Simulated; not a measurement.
## Ag2O: the effect of strain

Crystal: Ag2O.

```
Ag O
1.0
     4.62364    0.00000    0.00000
     0.00000    4.62364    0.00000
     0.00000    0.00000    4.71800
Ag O
4 2
Direct
  0.75000 0.25000 0.75000
  0.75000 0.75000 0.25000
  0.25000 0.75000 0.75000
  0.25000 0.25000 0.25000
  0.50000 0.50000 0.50000
  0.00000 0.00000 0.00000
```

The cell isn't the ideal one: strained by -2 %.

Alike in all runs:

```yaml
Program: an electronic-structure code
Task: relaxation of the atoms
Functional: PBE
Potentials_or_basis: built-in PAW
Cutoff: "420 eV (not typed: the program's choice for these potentials)"
k_mesh: 5 × 5 × 5
Occupations: fermi-dirac, width 0.05 eV
Spin: no spin polarisation
```

Each run relaxes the cell or the atoms first.

| strain | pressure (GPa) |
| --- | --- |
| -0.02 | 9.1 |
| -0.01 | ? |
| 0.01 | 3.1 |

Problem. What does the run with strain -0.01 give?

Solution. Pressure 6.9 GPa.

Caveats: the relaxation stopped at its first step, so nothing moved; the thresholds are loose for stress.

Timing: 3 timed runs behind this (PBE relaxation; inputs of 6 atoms) needed 2.5 to 3.3 s of wall time each, on 2 threads of Arm Neoverse V1 or Arm Neoverse V2. The hosts were shared, so the times are rough. The program was a development build.
